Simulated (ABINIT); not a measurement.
# HfS2: single point with PBEsol

The system is HfS2.

```
Hf S
1.0
     3.63966    0.00000    0.00000
    -1.81983    3.15204    0.00000
     0.00000    0.00000    6.05556
Hf S
1 2
Cartesian
  0.0000 0.0000 0.0000
  0.0000 2.1014 1.4294
  1.8198 1.0507 4.6262
```

The cell is a database's computed one.

| Quantity | Value |
| --- | --- |
| Program | ABINIT 10.8.3 (patched build) |
| Task | single point |
| Functional | PBEsol |
| Potentials or basis | JTH PAW PBE v2.0 |
| Cutoff | 544 eV |
| k mesh | 5 × 5 × 3 |
| Occupations | fermi-dirac, width 0.05 eV |
| Spin | no spin polarisation |

The pressure is -1.5 GPa. The largest force is 0.064 eV/Å and the band gap on the k mesh is 1.20 eV, indirect (least direct gap 1.90 eV). The valence electrons inside the program's atomic spheres are Hf 9.41; S 3.60.

Forces in eV/Å, atoms in the order of the input:
```
Hf   0.000  0.000  0.000
S    0.000  0.000 -0.064
S    0.000  0.000  0.064
```

Stress tensor (GPa, compression positive):
```
-1.96  0.00  0.00
 0.00 -1.96  0.00
 0.00  0.00 -0.70
```

Levels at points of the mesh, in eV from the valence-band top:
```csv
k point,band 8,band 9,band 10,band 11,band 12,band 13,band 14,band 15,band 16
"(0.00, 0.00, 0.00)",-2.73,-2.73,-0.04,0.00,0.00,1.98,1.98,2.65,5.62
```

Run time: 26 s on 1 thread of Arm Neoverse V1, on a shared host, peak memory 0.12 GiB.

The gap isn't set beside the measured one, since this odd mesh misses points on the zone boundary.

Caveat: the PAW data sets were made with another functional, which shifts forces and pressure a little; spin-orbit coupling is left out, which moves the levels of the heavy elements; an odd mesh through Γ misses points on the zone boundary, where band edges often lie; this functional lacks dispersion, which binds the layers, so the pressure and a relaxed spacing across them are unreliable.
